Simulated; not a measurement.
Al2CdSe4: a ladder of calculations

Cell of run 1: a Materials Project structure (computed, not necessarily an observed phase), taken as it stands.

Space group Fd-3m:1 (No. 227); a = 10.8444 Å.

```csv
site,Wyckoff,site symmetry,x,y,z
Al,16d,.-3m,0.1250,0.1250,0.6250
Cd,8a,-43m,0.7500,0.7500,0.2500
Se,32e,.3m,0.6387,0.6387,0.8613
```

One atom of each set is listed; the run and its k-mesh use a cell of 14 atoms with edges of 7.67, 7.67, 7.67 Å.

All runs are DFT with the program (plane waves and PAW, scalar-relativistic unless spin–orbit coupling is named, Γ-centred meshes, Fermi–Dirac smearing where given) in this cell.

Run 1: PBE, atoms as given; 420 eV, 5×5×5 k-points, smearing 0.02 eV.
Run 2: r2SCAN, atoms as given; 500 eV, 5×5×5 k-points, smearing 0.02 eV.
Run 3: PBE with spin–orbit coupling, atoms as given; 420 eV, 5×5×5 k-points, smearing 0.02 eV.

**Question.** What does each run give, and what moves the gradients most?

**Answer.** 

```
run   Al V_zz (η)  Se V_zz (η)
  1  -0.34 (0.00)  3.15 (0.00)
  2  -0.36 (0.00)  2.51 (0.00)
  3  -0.34 (0.00)  3.19 (0.00)
```

V_zz in 10²¹ V/m²; 2 of the 3 sets of like atoms are followed. Against run 1, the gradient tensors on these sites move by at most 0.65 in run 2 (Se), 0.04 in run 3 (Se). Taken one at a time, the functional (r2SCAN with its higher cutoff) moves the tensors on these sites by up to 0.65 (largest principal value of the change, on Se), spin–orbit coupling by 0.04 (Se).

With these PAW files V_zz is typically within 2 to 3 % of all-electron values, but misses above 10 % occur on Al.

Timing: 3 timed runs behind this (inputs of 14 atoms) took 28 s to 4.5 min of wall time each, on one thread of Intel Xeon Platinum 8488C (Sapphire Rapids). Launch command: `dft run input.yaml --threads 1 --pin off --max-ram 2560MiB --backend cpu --events-out ev --progress --plain --runs-dir out`. The hosts were shared, and the program was a development build.
